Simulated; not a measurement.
Input of a run:

File input.yaml:

```yaml
crystal:
  lattice:
    - [4.21807, 0.002585, -0.013711]
    - [0.002585, 4.163155, -0.001753]
    - [-0.013711, -0.001753, 4.213042]
  atoms:
    - { symbol: Tl, position: [0.0, 0.0, 0.0] }
    - { symbol: I, position: [0.5, 0.5, 0.5] }
hamiltonian:
  xc: lda
  pseudopotentials: { kind: paw, xc_functional: lda, accuracy: standard }
kpoints:
  mp_grid: { grid: [5, 5, 5] }
  band_path:
    path:
      - [[0.0, 0.0, -0.5], [0.0, 0.0, 0.0], [0.0, 0.5, 0.0]]
      - [[0.0, 0.5, -0.5], [0.0, 0.0, 0.0], [0.5, 0.0, 0.0]]
      - [[0.5, 0.0, -0.5], [0.0, 0.0, 0.0], [0.5, 0.5, 0.0]]
      - [[0.5, 0.5, -0.5], [0.0, 0.0, 0.0]]
    npoints: 14
scf:
  occupations: { method: methfessel_paxton, width: 0.05 }
  n_extra_bands: 6
output:
  forces: true
  stress: true
  eigenvalues: true
  fatbands: false
```

Potentials or basis: JTH PAW LDA.

Command:

```bash
$ dft run input.yaml --threads 1 --pin off --max-ram 2560MiB --backend cpu --events-out ev --progress --plain --runs-dir out
```

**Question.** Predict the band gap along the path.

**Answer.** 1.43 eV, indirect (least direct gap 1.80 eV).

**Question.** Predict the pressure.

**Answer.** -2.2 GPa.

Stress tensor (GPa, compression positive):
```
-2.28 -0.01  0.03
-0.01 -1.96  0.00
 0.03  0.00 -2.25
```

Caveat: spin-orbit coupling is left out, which moves the levels of the heavy elements.

Run time: the LDA band structure behind this (2 atoms in its input) took 47 s of wall time on one thread of Arm Neoverse V1, with a peak memory of 0.93 GiB. The host was shared with other jobs. The program was a development build.
